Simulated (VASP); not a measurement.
Set up this calculation in VASP 6.6.1, as the native input.

```yaml
Task: single point
Functional: PBE
Dispersion: D3(BJ)
Potentials_or_basis: VASP PAW PBE potentials, release 64 (Al, Ir)
Cutoff: 520 eV
k_mesh: 18 × 18 × 18
Occupations: gaussian, width 0.1 eV
Spin: no spin polarisation
Dipole_correction: no
Further_INCAR_settings: ALGO = Fast; EDIFF = 1e-07; NBANDS = 13
```

The structure of AlIr lies in POSCAR:

```
AlIr
1.0
    2.9858648783      0.0000000000      0.0000000000
    0.0000000000      2.9858648783      0.0000000000
    0.0000000000      0.0000000000      2.9858648783
Al Ir
1 1
Direct
    0.0000000000      0.0000000000      0.0000000000
    0.5000000000      0.5000000000      0.5000000000
```

The cell comes from a database or a generator and needn't be the stable form of this composition.

One way to write it, as run:

INCAR

```
PREC = Accurate ; ENCUT = 520
EDIFF = 1E-7 ; ISMEAR = 0
SIGMA = 0.1 ; LREAL = F
LASPH = T ; NELM = 80
ALGO = Fast ; ISIF = 2
LWAVE = F ; LCHARG = F
GGA = PE ; IVDW = 12
NBANDS = 13
```

KPOINTS

```
Automatic mesh
0
Gamma
  18 18 18
```

Potentials or basis: VASP PAW PBE potentials, release 64 (Al, Ir).

Launch:

```bash
$ cat potpaw_PBE.64/Al/POTCAR potpaw_PBE.64/Ir/POTCAR > POTCAR
$ mpirun -np 1 vasp_std > vasp.out
```

Results of the run:

| Quantity | Value |
| --- | --- |
| Pressure | 0.1 GPa |
| Band gap on the k mesh | none (metal or under the smearing width) |
| Dispersion energy per atom | -0.583 eV |

Caveat: pairwise dispersion overbinds metals, which lowers pressure and volume.

Wall time 24 s on 1 thread of Intel(R) Xeon(R) 6975P-C (Granite Rapids), on a shared host, peak memory 0.21 GiB.
